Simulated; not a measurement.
## In2Au: equation of state with PBEsol

Crystal: In2Au.

```
CELL_PARAMETERS angstrom
0.00000 3.25100 3.25100
3.25100 0.00000 3.25100
3.25100 3.25100 0.00000
ATOMIC_POSITIONS crystal
Au 0.00000 0.00000 0.00000
In 0.75000 0.75000 0.75000
In 0.25000 0.25000 0.25000
```

| Quantity | Value |
| --- | --- |
| Program | unnamed code |
| Task | equation of state |
| Functional | PBEsol |
| Potentials or basis | all-electron LAPW, scalar-relativistic |
| Basis error allowed | 0.001 eV/atom |
| k mesh | 7 × 7 × 7 |
| Occupations | fermi-dirac, width 0.05 eV |
| Spin | no spin polarisation |

```json
{
 "Equilibrium volume": "23.44 Å³/atom",
 "Bulk modulus": "61 GPa",
 "Pressure derivative of the bulk modulus": "6.7 (rough: it moves with the points fitted)"
}
```

Energy against volume, from the lowest point:
```tsv
volume (Å³/atom)	energy (meV/atom)
21.532	36.69
21.990	19.99
22.448	8.81
22.907	2.41
23.365	0.00
23.823	1.05
24.281	5.29
```

All runs of the series together: 59 s on 2 threads of Arm Neoverse V2, on a shared host.

The run has no spin-orbit coupling, so splittings on Au are missing. Zero-point motion and thermal expansion aren't in these numbers.
